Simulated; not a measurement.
**LaF3 — ¹³⁹La NMR of the central transition**

Cell: a computed structure from the Materials Project (it need not be an observed phase), atoms as given.

Space group P-3c1 (No. 165); a = 7.1672, c = 7.3318 Å, γ = 120.00°.

| site | Wyckoff | site symmetry | x | y | z |
| --- | --- | --- | --- | --- | --- |
| La | 6f | .2. | 0.3418 | 0.3418 | 0.7500 |
| F7 | 2a | 32. | 0.0000 | 0.0000 | 0.7500 |
| F9 | 4d | 3.. | 0.3333 | 0.6667 | 0.8177 |
| F13 | 12g | 1 | 0.3119 | 0.9440 | 0.5814 |

One atom of each set is listed.

All values are calculated (DFT, r2SCAN, plane waves and PAW, scalar-relativistic, 500 eV cutoff, Γ-centred 4×4×3 k-points, Fermi–Dirac smearing 0.02 eV), not measured.

¹³⁹La has I = 7/2 and Q = 206.0 mb (Pyykkö 2018); at 35.2 T its Larmor frequency is ν₀ = 213.4 MHz (from the bare nuclear moment; shielding lowers the observed one by a per cent or two). Only the quadrupole interaction is simulated: positions count from each site's isotropic chemical shift, and J coupling is left out, as are shift anisotropy and dipolar coupling, which fast spinning averages.

Simulated pattern of one La site (fast magic-angle spinning, Gaussian broadening 0.4 kHz):

(offset (kHz), height): (-9.89, 0), (-9.56, 1), (-9.22, 7), (-8.88, 10), (-8.55, 16), (-8.21, 20), (-7.88, 21), (-7.54, 22), (-7.20, 23), (-6.87, 25), (-6.53, 26), (-6.19, 28), (-5.86, 31), (-5.52, 37), (-5.18, 66), (-4.85, 100), (-4.51, 92), (-4.18, 91), (-3.84, 86), (-3.50, 67), (-3.17, 56), (-2.83, 50), (-2.49, 45), (-2.16, 41), (-1.82, 39), (-1.49, 36), (-1.15, 34), (-0.81, 32), (-0.48, 30), (-0.14, 21), (0.20, 3), (0.53, 0)

(1) Which |C_Q| and η does the pattern imply?

Results:

(1) The pattern spans 9.34 kHz before broadening and its centre of gravity is at -4.13 kHz, which fixes P_Q; the places of the horns and steps fix η. That gives P_Q = 18.6 MHz, |C_Q| = 16.8 MHz and η = 0.82. The sign of C_Q can't be read from the pattern.

Without spin–orbit coupling (the program notes it for La) the gradients can shift by some per cent, and by up to a factor of two, as the program warns.

The run took 80 s of wall time (80 s of CPU time) and 1.4 GiB at its peak, on 1 thread of Arm Neoverse V1 (aarch64; 8 cores open to the job, memory cap 3.0 GiB, no GPU), a shared host with a load of 0.5 a core.
